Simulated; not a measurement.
**HgS: what the functional changes**

Aim: hold the geometry of HgS and change the functional (LDA, PBEsol, r²SCAN), with LAPW and PAW, to see how pressure and electronic structure move. Some runs scale the volume too.

Computed with an electronic-structure code (DFT, scalar-relativistic, functionals as named in each step, unless a step's input says otherwise).

### 1 The system as given

Symmetry: F-43m, No. 216, cubic system. The conventional cell has a = 5.858 Å, b = 5.858 Å, c = 5.858 Å, α = 90.00°, β = 90.00°, γ = 90.00°. Around Hg (site symmetry -43m) lie 4 S at 2.54 Å. S (site symmetry -43m) is surrounded by 4 Hg at 2.54 Å.

Structure file:

```
Hg S
1.0
     0.00000    2.92900    2.92900
     2.92900    0.00000    2.92900
     2.92900    2.92900    0.00000
Hg S
1 1
Direct
  0.00000 0.00000 0.00000
  0.75000 0.75000 0.75000
```

Atoms are numbered in the order of the input: Hg1, S2.

### 2 LDA, LAPW

input.yaml reads:

```yaml
crystal:
  lattice:
    - [0.0, 2.929, 2.929]
    - [2.929, 0.0, 2.929]
    - [2.929, 2.929, 0.0]
  atoms:
    - { symbol: Hg, position: [0.0, 0.0, 0.0] }
    - { symbol: S, position: [0.75, 0.75, 0.75] }
kpoints:
  mp_grid: { grid: [8, 8, 8] }
  band_path:
    path:
      - [0.0, 0.0, 0.0]
      - [-0.5, -0.5, 0.0]
      - [-0.375, -0.375, 0.25]
      - [-0.375, 0.0, 0.375]
      - [0.0, 0.0, 0.0]
      - [0.0, 0.0, 0.5]
      - [-0.5, -0.25, 0.25]
      - [-0.5, -0.5, 0.0]
    npoints: 5
scf:
  occupations: { method: fermi_dirac, width: 0.01 }
hamiltonian:
  xc: lda
  pseudopotentials: { kind: all_electron, lapw: { basis_error: 0.001 } }
output:
  forces: true
  stress: true
  eigenvalues: true
```

Standard output (excerpt; [...] marks lines left out):

```text
LAPW: plane waves up to 8.080 Å⁻¹, error target 1.0e-3 eV per atom; small_component_spin mean_spin; S in spheres of 1.094 Å, 14 of its electrons in bands, Dirac shells []; Hg in spheres of 1.442 Å, 44 of its electrons in bands, Dirac shells []
[...]
Pseudopotentials: kind: all_electron
Pseudopotential: Hg, LAPW, valence charge 44, Koelling and Harmon's equation, gaussian nucleus
Pseudopotential: S, LAPW, valence charge 14, Koelling and Harmon's equation, gaussian nucleus
Functional definition: SPW92
[...]
Crystal: 2 atoms, lattice volume = 50.256 Å³
Basis set: ecut = 248.71857793903007 eV, 459 PW (Γ), exchange–correlation at level 2
Bands: 35, of which v1, the nominal top of the filled ones, is band 29 counted from 1 (28 counted from 0)
Symmetry: 24 space group operations
Space group: F-43m (ITA 216), of the structure as read, at distance tolerance 3.7e-5 Å
k-points: 29 of 512 (time reversal used)
[...]
SCF iter   1: F=—  HF=-544369.999787 eV  |F-HF|=—  |Δ(HF+E_count)|=         —  Δρ=3.13e-2  dr2=9.38e-1  ethr=1.61e-3  ⟨swp⟩=2.0  Hψ=6305  notcnv=0
[...]
the basis was enlarged: its passes take 99.0 KiB over the memory plan, 1 of 1 planned eigensolver slots
[...]
SCF iter   7: F=-544369.573389 eV  HF=-544369.573389 eV  |F-HF|=1.75e-9  |Δ(HF+E_count)|=   1.51e-7  Δρ=4.66e-6  dr2=4.72e-9  ethr=4.21e-10  ⟨swp⟩=2.0  Hψ=2931  notcnv=0
[...]
NSCF: frozen V_eff on 36 k-points
SCF converged after 7 iterations
Free energy (F): -544369.573389 eV
[...]
E sigma→0 (E₀):  -544369.573352 eV
Entropy (-TS):   -0.000075 eV (-0.037 meV/atom)
Fermi energy:    9.805796 eV
[...]
--- Forces (eV/Å), atoms counted from 1 ---
  atom   1  Hg     0.00000000    -0.00000000    -0.00000000
  atom   2  S     -0.00000000     0.00000000     0.00000000
[...]
--- Stress (GPa, compression-positive) ---
       -1.481702      -0.000000      -0.000000
       -0.000000      -1.481702       0.000000
       -0.000000       0.000000      -1.481702
  P = ⅓ Tr σ = -1.4817 GPa (-14.817 kbar)
--- Band table (eV; the first three rows and the last of 29) ---
[...]
```

It took 18 s on 1 thread, shared host.

Read from it: pressure -1.48 GPa; no gap.

### 3 LDA, PAW

input.yaml: that of step 2 with these lines changed.

```diff
@@ -25,3 +25,3 @@
   xc: lda
-  pseudopotentials: { kind: all_electron, lapw: { basis_error: 0.001 } }
+  pseudopotentials: { kind: paw }
 output:
@@ -30 +30,2 @@
   eigenvalues: true
+  efg: { contact_densities: true }
```

Standard output (excerpt; [...] marks lines left out):

```text
Hg: output.efg is read without spin–orbit coupling, which moves field gradients at and beside such atoms by some per cent and up to a factor of two; PAW files take it under magnetization.noncollinear and magnetization.spin_orbit
[...]
Pseudopotentials: kind: paw
Pseudopotential: Hg, paw, valence charge 20, recommended cutoff 420 eV (normal)
Pseudopotential: S, paw, valence charge 6, recommended cutoff 420 eV (normal)
Functional definition: SPW92
[...]
Crystal: 2 atoms, lattice volume = 50.256 Å³
Basis set: ecut = 420 eV, 941 PW (Γ)
Bands: 17, of which v1, the nominal top of the filled ones, is band 13 counted from 1 (12 counted from 0)
Symmetry: 24 space group operations
Space group: F-43m (ITA 216), of the structure as read, at distance tolerance 3.7e-5 Å
k-points: 29 of 512 (time reversal used)
[...]
  atom   1  Hg    -0.00000000    -0.00000000     0.00000000
  atom   2  S      0.00000000    -0.00000000    -0.00000000
[...]
--- Stress (GPa, compression-positive) ---
       -1.499487      -0.000000      -0.000000
        0.000000      -1.499487       0.000000
       -0.000000       0.000000      -1.499487
  P = ⅓ Tr σ = -1.4995 GPa (-14.995 kbar)
--- PAW observables at the nuclei: V_zz in 10²¹ V/m², potentials from the cell's mean, atoms counted from 1 ---
  atom   1  Hg V_zz =    +0.000000   η = 0.0000   by run symmetry: forbidden
            electrostatic potential = -16788.619590 V   contact ρ = 14075248.870133 e/Å³
  atom   2  S  V_zz =    -0.000000   η = 0.0000   by run symmetry: forbidden
            electrostatic potential = -1634.939603 V   contact ρ = 19606.802007 e/Å³
--- Band table (eV; the first three rows and the last of 29) ---
  k-point 0: bands = ["-106.4434", "-54.7603", "-54.7603", "-54.7603", "-5.2680", "0.8699", "0.8699", "0.8699", "1.7794", "1.7794", "7.3177", "7.9878", "7.9878", "7.9878", "13.8351", "13.8351", "13.8351"]
[...]
```

Wall time 5.2 s (1 thread, shared host).

In short: pressure -1.50 GPa; no gap.

### 4 PBEsol, LAPW

input.yaml: that of step 3 with these lines changed.

```diff
@@ -24,4 +24,4 @@
 hamiltonian:
-  xc: lda
-  pseudopotentials: { kind: paw }
+  xc: pbesol
+  pseudopotentials: { kind: all_electron, lapw: { basis_error: 0.001 } }
 output:
@@ -30,2 +30 @@
   eigenvalues: true
-  efg: { contact_densities: true }
```

Standard output (excerpt; [...] marks lines left out):

```text
LAPW: plane waves up to 8.073 Å⁻¹, error target 1.0e-3 eV per atom; small_component_spin mean_spin; S in spheres of 1.093 Å, 14 of its electrons in bands, Dirac shells []; Hg in spheres of 1.444 Å, 44 of its electrons in bands, Dirac shells []
[...]
Pseudopotentials: kind: all_electron
Pseudopotential: Hg, LAPW, valence charge 44, Koelling and Harmon's equation, gaussian nucleus
Pseudopotential: S, LAPW, valence charge 14, Koelling and Harmon's equation, gaussian nucleus
Functional definition: PBEsol
[...]
Crystal: 2 atoms, lattice volume = 50.256 Å³
Basis set: ecut = 248.29137211658121 eV, 459 PW (Γ), exchange–correlation at level 2
Bands: 35, of which v1, the nominal top of the filled ones, is band 29 counted from 1 (28 counted from 0)
Symmetry: 24 space group operations
Space group: F-43m (ITA 216), of the structure as read, at distance tolerance 3.7e-5 Å
[...]
the basis was enlarged: its passes take 141.3 KiB over the memory plan, 1 of 1 planned eigensolver slots
[...]
SCF iter   7: F=-544530.315360 eV  HF=-544530.315360 eV  |F-HF|=2.65e-8  |Δ(HF+E_count)|=   1.35e-7  Δρ=6.17e-6  dr2=1.32e-8  ethr=4.62e-10  ⟨swp⟩=3.0  Hψ=3040  notcnv=0
[...]
NSCF: frozen V_eff on 36 k-points
SCF converged after 7 iterations
Free energy (F): -544530.315360 eV
[...]
E sigma→0 (E₀):  -544530.315322 eV
Entropy (-TS):   -0.000075 eV (-0.037 meV/atom)
Fermi energy:    9.980766 eV
[...]
--- Forces (eV/Å), atoms counted from 1 ---
  atom   1  Hg     0.00000000    -0.00000000    -0.00000000
  atom   2  S     -0.00000000     0.00000000     0.00000000
[...]
--- Stress (GPa, compression-positive) ---
        0.593180      -0.000000      -0.000000
       -0.000000       0.593180       0.000000
       -0.000000       0.000000       0.593180
  P = ⅓ Tr σ = 0.5932 GPa (5.932 kbar)
--- Band table (eV; the first three rows and the last of 29) ---
[...]
```

Wall time 19 s (1 thread, shared host).

In short: pressure 0.59 GPa; no gap.

### 5 PBEsol, PAW

input.yaml: that of step 4 with these lines changed.

```diff
@@ -25,3 +25,3 @@
   xc: pbesol
-  pseudopotentials: { kind: all_electron, lapw: { basis_error: 0.001 } }
+  pseudopotentials: { kind: paw }
 output:
@@ -30 +30,2 @@
   eigenvalues: true
+  efg: { contact_densities: true }
```

Standard output (excerpt; [...] marks lines left out):

```text
Hg: output.efg is read without spin–orbit coupling, which moves field gradients at and beside such atoms by some per cent and up to a factor of two; PAW files take it under magnetization.noncollinear and magnetization.spin_orbit
[...]
Pseudopotentials: kind: paw
Pseudopotential: Hg, paw, valence charge 20, recommended cutoff 420 eV (normal)
Pseudopotential: S, paw, valence charge 6, recommended cutoff 420 eV (normal)
Functional definition: PBEsol
[...]
Crystal: 2 atoms, lattice volume = 50.256 Å³
Basis set: ecut = 420 eV, 941 PW (Γ), exchange–correlation on 60×60×60 points (8 copies of the dense FFT grid, shifted against one another)
Bands: 17, of which v1, the nominal top of the filled ones, is band 13 counted from 1 (12 counted from 0)
Symmetry: 24 space group operations
Space group: F-43m (ITA 216), of the structure as read, at distance tolerance 3.7e-5 Å
[...]
  atom   1  Hg    -0.00000000    -0.00000000    -0.00000000
  atom   2  S      0.00000000    -0.00000000     0.00000000
[...]
--- Stress (GPa, compression-positive) ---
        0.569931       0.000000      -0.000000
       -0.000000       0.569931       0.000000
       -0.000000       0.000000       0.569931
  P = ⅓ Tr σ = 0.5699 GPa (5.699 kbar)
--- PAW observables at the nuclei: V_zz in 10²¹ V/m², potentials from the cell's mean, atoms counted from 1 ---
  atom   1  Hg V_zz =    +0.000000   η = 0.0000   by run symmetry: forbidden
            electrostatic potential = -16788.555790 V   contact ρ = 14111430.650111 e/Å³
  atom   2  S  V_zz =    -0.000000   η = 0.0000   by run symmetry: forbidden
            electrostatic potential = -1634.670704 V   contact ρ = 19702.797282 e/Å³
--- Band table (eV; the first three rows and the last of 29) ---
  k-point 0: bands = ["-106.1131", "-54.5296", "-54.5296", "-54.5296", "-5.1054", "1.0610", "1.0610", "1.0610", "1.9754", "1.9754", "7.6109", "8.1660", "8.1660", "8.1660", "14.0714", "14.0714", "14.0714"]
[...]
```

Run time: 5.5 s. Hardware: 1 thread, shared host.

In short: pressure 0.57 GPa; no gap.

### 6 r²SCAN, LAPW

input.yaml: that of step 5 with these lines changed.

```diff
@@ -24,4 +24,4 @@
 hamiltonian:
-  xc: pbesol
-  pseudopotentials: { kind: paw }
+  xc: r2scan
+  pseudopotentials: { kind: all_electron, lapw: { basis_error: 0.001 } }
 output:
@@ -30,2 +30 @@
   eigenvalues: true
-  efg: { contact_densities: true }
```

Standard output (excerpt; [...] marks lines left out):

```text
LAPW: plane waves up to 8.070 Å⁻¹, error target 1.0e-3 eV per atom; small_component_spin mean_spin; S in spheres of 1.093 Å, 14 of its electrons in bands, Dirac shells []; Hg in spheres of 1.444 Å, 44 of its electrons in bands, Dirac shells []
[...]
Pseudopotentials: kind: all_electron
Pseudopotential: Hg, LAPW, valence charge 44, Koelling and Harmon's equation, gaussian nucleus
Pseudopotential: S, LAPW, valence charge 14, Koelling and Harmon's equation, gaussian nucleus
Functional definition: r2SCAN
[...]
Crystal: 2 atoms, lattice volume = 50.256 Å³
Basis set: ecut = 248.12528294748813 eV, 459 PW (Γ), exchange–correlation at level 3
Bands: 35, of which v1, the nominal top of the filled ones, is band 29 counted from 1 (28 counted from 0)
Symmetry: 24 space group operations
Space group: F-43m (ITA 216), of the structure as read, at distance tolerance 3.7e-5 Å
[...]
the basis was enlarged: its passes take 1.7 MiB over the memory plan, 1 of 1 planned eigensolver slots
[...]
SCF iter   7: F=-544759.737492 eV  HF=-544759.737492 eV  |F-HF|=1.36e-8  |Δ(HF+E_count)|=   1.39e-6  Δρ=2.37e-6  dr2=2.10e-9  dr2_τ=7.88e-9  ethr=2.66e-10  ⟨swp⟩=3.0  Hψ=3138  notcnv=0
[...]
NSCF: frozen V_eff on 36 k-points
SCF converged after 7 iterations
Free energy (F): -544759.737492 eV
[...]
E sigma→0 (E₀):  -544759.737455 eV
Entropy (-TS):   -0.000075 eV (-0.037 meV/atom)
Fermi energy:    9.840899 eV
[...]
--- Forces (eV/Å), atoms counted from 1 ---
  atom   1  Hg     0.00000000    -0.00000000     0.00000000
  atom   2  S     -0.00000000     0.00000000     0.00000000
[...]
--- Stress (GPa, compression-positive) ---
        2.288667      -0.000000      -0.000000
       -0.000000       2.288667       0.000000
       -0.000000       0.000000       2.288667
  P = ⅓ Tr σ = 2.2887 GPa (22.887 kbar)
--- Band table (eV; the first three rows and the last of 29) ---
[...]
```

It took 22 s on 1 thread, shared host.

Result: pressure 2.29 GPa; no gap.

### 7 r²SCAN, PAW

input.yaml: that of step 6 with these lines changed.

```diff
@@ -25,3 +25,3 @@
   xc: r2scan
-  pseudopotentials: { kind: all_electron, lapw: { basis_error: 0.001 } }
+  pseudopotentials: { kind: paw }
 output:
@@ -30 +30,2 @@
   eigenvalues: true
+  efg: { contact_densities: true }
```

Standard output (excerpt; [...] marks lines left out):

```text
Hg: output.efg is read without spin–orbit coupling, which moves field gradients at and beside such atoms by some per cent and up to a factor of two; PAW files take it under magnetization.noncollinear and magnetization.spin_orbit
[...]
Pseudopotentials: kind: paw
Pseudopotential: Hg, paw, valence charge 20, recommended cutoff 500 eV (meta_gga)
Pseudopotential: S, paw, valence charge 6, recommended cutoff 500 eV (meta_gga)
Functional definition: r2SCAN
[...]
Crystal: 2 atoms, lattice volume = 50.256 Å³
Basis set: ecut = 500 eV, 1243 PW (Γ), exchange–correlation on 128×128×128 points (64 copies of the dense FFT grid, shifted against one another)
Bands: 17, of which v1, the nominal top of the filled ones, is band 13 counted from 1 (12 counted from 0)
Symmetry: 24 space group operations
Space group: F-43m (ITA 216), of the structure as read, at distance tolerance 3.7e-5 Å
[...]
  atom   1  Hg    -0.00000000    -0.00000000     0.00000000
  atom   2  S      0.00000000    -0.00000000    -0.00000000
[...]
--- Stress (GPa, compression-positive) ---
        2.294308      -0.000000      -0.000000
       -0.000000       2.294308       0.000000
       -0.000000       0.000000       2.294308
  P = ⅓ Tr σ = 2.2943 GPa (22.943 kbar)
--- PAW observables at the nuclei: V_zz in 10²¹ V/m², potentials from the cell's mean, atoms counted from 1 ---
  atom   1  Hg V_zz =    -0.000000   η = 0.0000   by run symmetry: forbidden
            electrostatic potential = -16788.658955 V   contact ρ = 14122942.615688 e/Å³
  atom   2  S  V_zz =    -0.000000   η = 0.0000   by run symmetry: forbidden
            electrostatic potential = -1634.429258 V   contact ρ = 19739.525136 e/Å³
--- Band table (eV; the first three rows and the last of 29) ---
  k-point 0: bands = ["-108.4920", "-56.3580", "-56.3580", "-56.3580", "-5.7881", "0.6617", "0.6617", "0.6617", "1.6174", "1.6174", "7.8668", "8.0294", "8.0294", "8.0294", "14.4705", "14.4705", "14.4705"]
[...]
```

It took 10 s on 1 thread, shared host.

This run gives: pressure 2.29 GPa; no gap.

### 8 r²SCAN, LAPW, volume × 0.96

input.yaml reads:

```yaml
crystal:
  lattice:
    - [0.0, 2.8894140663, 2.8894140663]
    - [2.8894140663, 0.0, 2.8894140663]
    - [2.8894140663, 2.8894140663, 0.0]
  atoms:
    - { symbol: Hg, position: [0.0, 0.0, 0.0] }
    - { symbol: S, position: [0.75, 0.75, 0.75] }
kpoints:
  mp_grid: { grid: [8, 8, 8] }
scf:
  occupations: { method: fermi_dirac, width: 0.01 }
hamiltonian:
  xc: r2scan
  pseudopotentials: { kind: all_electron, lapw: { basis_error: 0.001 } }
output:
  forces: true
  stress: true
  eigenvalues: true
```

Standard output (excerpt; [...] marks lines left out):

```text
LAPW: plane waves up to 8.197 Å⁻¹, error target 1.0e-3 eV per atom; small_component_spin mean_spin; S in spheres of 1.078 Å, 14 of its electrons in bands, Dirac shells []; Hg in spheres of 1.425 Å, 44 of its electrons in bands, Dirac shells []
[...]
Pseudopotentials: kind: all_electron
Pseudopotential: Hg, LAPW, valence charge 44, Koelling and Harmon's equation, gaussian nucleus
Pseudopotential: S, LAPW, valence charge 14, Koelling and Harmon's equation, gaussian nucleus
Functional definition: r2SCAN
[...]
Crystal: 2 atoms, lattice volume = 48.246 Å³
Basis set: ecut = 255.98652046454922 eV, 459 PW (Γ), exchange–correlation at level 3
Bands: 35, of which v1, the nominal top of the filled ones, is band 29 counted from 1 (28 counted from 0)
Symmetry: 24 space group operations
Space group: F-43m (ITA 216), of the structure as read, at distance tolerance 3.6e-5 Å
[...]
the basis was enlarged: its passes take 1.8 MiB over the memory plan, 1 of 1 planned eigensolver slots
[...]
SCF iter   7: F=-544759.689985 eV  HF=-544759.689985 eV  |F-HF|=1.09e-8  |Δ(HF+E_count)|=   1.41e-6  Δρ=2.25e-6  dr2=1.69e-9  dr2_τ=4.69e-8  ethr=2.48e-10  ⟨swp⟩=3.0  Hψ=3105  notcnv=0
[...]
SCF converged after 7 iterations
Free energy (F): -544759.689985 eV
[...]
E sigma→0 (E₀):  -544759.689947 eV
Entropy (-TS):   -0.000075 eV (-0.037 meV/atom)
Fermi energy:    10.611948 eV
[...]
--- Forces (eV/Å), atoms counted from 1 ---
  atom   1  Hg     0.00000000    -0.00000000     0.00000000
  atom   2  S     -0.00000000     0.00000000     0.00000000
[...]
--- Stress (GPa, compression-positive) ---
        5.398654       0.000000      -0.000000
        0.000000       5.398654       0.000000
       -0.000000       0.000000       5.398654
  P = ⅓ Tr σ = 5.3987 GPa (53.987 kbar)
--- Band table (eV; the first three rows and the last of 29) ---
[...]
```

Run time: 19 s. Hardware: 1 thread, shared host.

Read from it: pressure 5.40 GPa; no gap.

### 9 r²SCAN, PAW, volume × 0.96

input.yaml: that of step 8 with these lines changed.

```diff
@@ -14,3 +14,3 @@
   xc: r2scan
-  pseudopotentials: { kind: all_electron, lapw: { basis_error: 0.001 } }
+  pseudopotentials: { kind: paw }
 output:
@@ -19 +19,2 @@
   eigenvalues: true
+  efg: { contact_densities: true }
```

Standard output (excerpt; [...] marks lines left out):

```text
Hg: output.efg is read without spin–orbit coupling, which moves field gradients at and beside such atoms by some per cent and up to a factor of two; PAW files take it under magnetization.noncollinear and magnetization.spin_orbit
[...]
Pseudopotentials: kind: paw
Pseudopotential: Hg, paw, valence charge 20, recommended cutoff 500 eV (meta_gga)
Pseudopotential: S, paw, valence charge 6, recommended cutoff 500 eV (meta_gga)
Functional definition: r2SCAN
[...]
Crystal: 2 atoms, lattice volume = 48.246 Å³
Basis set: ecut = 500 eV, 1243 PW (Γ), exchange–correlation on 120×120×120 points (64 copies of the dense FFT grid, shifted against one another)
Bands: 17, of which v1, the nominal top of the filled ones, is band 13 counted from 1 (12 counted from 0)
Symmetry: 24 space group operations
Space group: F-43m (ITA 216), of the structure as read, at distance tolerance 3.6e-5 Å
[...]
  atom   1  Hg    -0.00000000    -0.00000000     0.00000000
  atom   2  S      0.00000000    -0.00000000     0.00000000
[...]
--- Stress (GPa, compression-positive) ---
        5.405629       0.000000      -0.000000
       -0.000000       5.405629       0.000000
       -0.000000       0.000000       5.405629
  P = ⅓ Tr σ = 5.4056 GPa (54.056 kbar)
--- PAW observables at the nuclei: V_zz in 10²¹ V/m², potentials from the cell's mean, atoms counted from 1 ---
  atom   1  Hg V_zz =    -0.000000   η = 0.0000   by run symmetry: forbidden
            electrostatic potential = -16789.293041 V   contact ρ = 14122951.384302 e/Å³
  atom   2  S  V_zz =    +0.000000   η = 0.0000   by run symmetry: forbidden
            electrostatic potential = -1635.102294 V   contact ρ = 19739.040962 e/Å³
--- Band table (eV; the first three rows and the last of 29) ---
  k-point 0: bands = ["-107.9664", "-55.8334", "-55.8334", "-55.8334", "-5.4328", "1.0744", "1.0744", "1.0744", "2.1228", "2.1228", "8.6168", "8.7256", "8.7256", "8.7256", "15.0881", "15.0881", "15.0881"]
[...]
```

Wall time 7.5 s (1 thread, shared host).

Result: pressure 5.41 GPa; no gap.

### 10 Functionals side by side

```
                        run  pressure (GPa)  SCF cycles, all passes
                  LDA, LAPW           -1.48                       7
                   LDA, PAW           -1.50                       6
               PBEsol, LAPW            0.59                       7
                PBEsol, PAW            0.57                       6
               r²SCAN, LAPW            2.29                       7
                r²SCAN, PAW            2.29                       6
r²SCAN, LAPW, volume × 0.96            5.40                       7
 r²SCAN, PAW, volume × 0.96            5.41                       6
```

### 11 Outcome

```
                             quantity      value
                 pressure, LDA (LAPW)  -1.48 GPa
              pressure, PBEsol (LAPW)   0.59 GPa
              pressure, r²SCAN (LAPW)   2.29 GPa
pressure, r²SCAN, LAPW, volume × 0.96   5.40 GPa
```

What this shows: At the same cell the pressure rises in the order LDA (-1.5 GPa) < PBEsol (0.6 GPa) < r²SCAN (2.3 GPa) (LAPW): the lower it is, the smaller the cell that the functional wants. Over the pairs set side by side here (LDA, PBEsol, r²SCAN, r²SCAN), PAW stays within 0.02 GPa of LAPW. Spin-orbit coupling is left out, though the cell holds Hg; in elements this heavy it can shift bands and gaps by tenths of an eV.
